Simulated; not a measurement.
Relax this structure to zero stress and force, keeping its symmetry:

```yaml
crystal:
  lattice:
    - [5.77900, 0.00000, 0.00000]
    - [0.00000, 6.19700, 0.00000]
    - [0.00000, 0.00000, 2.91400]
  atoms:
    - { symbol: Ge, position: [0.17000, 0.62500, 0.00000] }
    - { symbol: Ge, position: [0.83000, 0.37500, 0.00000] }
    - { symbol: Ge, position: [0.33000, 0.12500, 0.50000] }
    - { symbol: Ge, position: [0.67000, 0.87500, 0.50000] }
    - { symbol: Pt, position: [0.00000, 0.00000, 0.00000] }
    - { symbol: Pt, position: [0.50000, 0.50000, 0.50000] }
```

All numbers below come from DFT PBEsol, scalar-relativistic, plane waves, PAW.

Cutoff 420 eV; k points 6×6×12 on the computed 6-atom cell (Γ-centred); Gaussian smearing, width 0.10 eV; no spin polarisation.

Problem. What does it relax to?

Solution. The volume rises by 0.05 Å³/atom to 17.45 Å³/atom, and the energy falls by 2.4 meV/atom. Final structure:
```
Ge Pt
1.0
     5.77496    0.00000    0.00000
     0.00000    6.20920    0.00000
     0.00000    0.00000    2.91942
Ge Pt
4 2
Cartesian
  0.9647 3.9015 0.0000
  4.8102 2.3077 0.0000
  1.9227 0.7969 1.4597
  3.8522 5.4123 1.4597
  0.0000 0.0000 0.0000
  2.8875 3.1046 1.4597
```

Course of the relaxation (steps run on the plane waves of an earlier cell, and the basis is chosen afresh near the end, so energy and pressure can step there; trial steps that raised the energy were taken back; energies are free energies):

```csv
step,E − E_final (meV/atom),largest force component (eV/Å),P (GPa),V (Å³/atom)
1,2.4,0.211,0.76,17.39
2,0.3,0.035,-0.39,17.52
3,0.1,0.005,0.08,17.45
4,0.0,0.006,0.05,17.45
5,0.0,0.001,0.00,17.45
6,0.0,0.001,0.00,17.45
```

Spin–orbit coupling is left out, which can shift energies with elements as heavy as these.

Cost: 1 run of about 3.7 core-minutes, on Arm Neoverse V2 (shared hosts).